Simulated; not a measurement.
Runs of the program on Sn2Pt. The structure is cubic, space group Fm-3m (No. 225). Conventional cell: a = 6.425 Å, b = 6.425 Å, c = 6.425 Å, α = 90.00°, β = 90.00°, γ = 90.00°. Pt (site symmetry m-3m) is surrounded by 8 Sn at 2.78 Å. Around Sn (site symmetry -43m) lie 4 Pt at 2.78 Å.

```csv
task,level,cell,smearing,gap on the mesh (eV),pressure (GPa),relaxed volume (Å³/atom)
single point,PBE,as given,gaussian 0.021 eV,none,6.5,-
relaxation of cell and atoms,PBE+D4,relaxed,fermi-dirac 0.05 eV,none,0.0,22.66
single point,PBE,as given,gaussian 0.016 eV,none,6.5,-
single point,PBE,as given,gaussian 0.013 eV,none,6.5,-
single point,PBE,as given,gaussian 0.02 eV,none,6.5,-
single point,PBE,as given,gaussian 0.023 eV,none,6.5,-
relaxation of cell and atoms,PBEsol+D3(BJ),relaxed,fermi-dirac 0.05 eV,none,0.0,(a)
single point,PBE,as given,gaussian 0.017 eV,none,6.5,-
single point,PBE,as given,gaussian 0.024 eV,none,6.5,-
single point,PBE,as given,gaussian 0.018 eV,none,6.5,-
single point,PBE,as given,gaussian 0.022 eV,none,6.5,-
single point,PBE,as given,gaussian 0.014 eV,none,6.5,-
```

Alike in all rows: potentials or basis built-in PAW; no spin polarisation; k mesh 7 × 7 × 7; cutoff (eV) 420.

Question: Fill in the values left out.

Answer: (a) 21.74.

Caveats: the plane-wave basis is chosen anew once the cell has moved, so the energies of steps on either side of that aren't comparable (some runs); pairwise dispersion overbinds metals, which lowers pressure and volume (some runs); the PAW data sets come from PBE, with cores solved anew for the run's functional, which leaves a small shift of forces and pressure (some runs).

A k mesh can miss the band edges, and the runs leave out spin-orbit coupling on Pt, Sn.

A gap of «none» marks a metal or a gap under the smearing width.

Wall-clock times with 3 atoms in the input: PBE single point (10 runs), 1.3 to 1.8 s each; PBEsol+D3(BJ) cell relaxation, 7.3 s; PBE+D4 cell relaxation, 8.1 s. They ran on one thread of Intel Xeon at 2.3 GHz. Launch command: `dft run input.yaml --threads 1 --pin off --max-ram 3584MiB --backend cpu --events-out ev --progress --plain --runs-dir out`. This isn't a like-for-like benchmark. The hosts were shared, so the times are rough. The program was a development build.
